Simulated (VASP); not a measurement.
Crystal: CaCl2.

```
Ca Cl
1.0
     6.40524    0.00000    0.00000
     0.00000    6.40524    0.00000
     0.00000    0.00000    4.18433
Ca Cl
2 4
Direct
  0.00000 0.00000 0.00000
  0.50000 0.50000 0.50000
  0.19680 0.80320 0.50000
  0.30320 0.30320 0.00000
  0.80320 0.19680 0.50000
  0.69680 0.69680 0.00000
```

The cell comes from a database or a generator and needn't be the stable form of this composition.

* Program: VASP 6.6.1
* Task: relaxation of cell and atoms
* Functional: RPBE
* Dispersion: D3(BJ)
* Potentials or basis: VASP PAW PBE potentials, release 64 (Ca_sv, Cl)
* Cutoff: 600 eV
* k mesh: 4 × 4 × 7
* Occupations: fermi-dirac, width 0.05 eV
* Spin: no spin polarisation

At the start: pressure -3.2 GPa; volume 28.61 Å³/atom.

Problem. Where does the relaxation end?

Solution. Over 7 steps the energy falls by 27.0 meV/atom and the volume is 26.19 Å³/atom (-8.5 %); space group P4_2/mnm (No. 136, to 0.05 Å).

The path:
```tsv
step	energy change (eV)	largest force (eV/Å)	pressure (GPa)	volume (Å³)
1	0.0000	0.0758	-3.19	171.67
2	-0.1560	0.1059	-0.11	157.91
3	-0.1561	0.1116	-0.02	157.57
4	-0.1582	0.0730	-0.01	157.40
5	-0.1598	0.0057	0.02	157.06
6	-0.1609	0.0042	0.02	157.09
7	-0.1619	0.0011	0.02	157.14
```

Final structure:
```
Ca Cl
1.0
     6.27267    0.00000    0.00000
     0.00000    6.27267    0.00000
     0.00000    0.00000    3.99363
Ca Cl
2 4
Direct
  0.00000 0.00000 0.00000
  0.50000 0.50000 0.50000
  0.19910 0.80090 0.50000
  0.30090 0.30090 0.00000
  0.80090 0.19910 0.50000
  0.69910 0.69910 0.00000
```

Caveat: the PAW data sets were made with another functional, which shifts forces and pressure a little.

Run time: the RPBE+D3(BJ) cell relaxation behind this (6 atoms in its input) took 9.9 min on one MPI rank of Intel Xeon 6975P-C (Granite Rapids). Command: `mpirun -np 1 vasp_std > vasp.out`. The host was shared, so the time is rough.
